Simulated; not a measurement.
**LuTe across functionals**

```
Lu Te
1.0
     0.00000    2.98050    2.98050
     2.98050    0.00000    2.98050
     2.98050    2.98050    0.00000
Lu Te
1 1
Direct
  0.00000 0.00000 0.00000
  0.50000 0.50000 0.50000
```

Atom numbers follow the list: Lu1, Te2.

The cell is COD entry 1538178, as deposited and not checked against the literature; nothing was relaxed.

No spin–orbit coupling, which matters for the heavy atoms here.

One fixed cell is solved with several functionals by PAW (frozen-core files), scalar-relativistically. A positive pressure means that the functional wants a larger cell.

The PAW files were made with PBE; their cores are remade for each functional.

Sampling and basis: a Γ-centred 10×10×10 k mesh, Fermi–Dirac smearing of 0.03 eV, cutoff 420 eV, no spin polarisation.

Cutoffs: PBE 420 eV, LDA 420 eV, PBEsol 420 eV, r²SCAN 500 eV.

| setting | P (GPa) | lowest level at Γ above −25 eV, from the valence-band top or, without a gap, the Fermi level (eV) |
| --- | --- | --- |
| PBE | 3.03 | -13.90 |
| LDA | -2.66 | -13.90 |
| PBEsol | -0.39 | -13.89 |
| r²SCAN | 2.19 | -14.67 |

Run times: 4 timed runs behind this (inputs of 2 atoms) took 4.9 to 24 s of wall time each, on one thread (processor not recorded). The program was a development build.
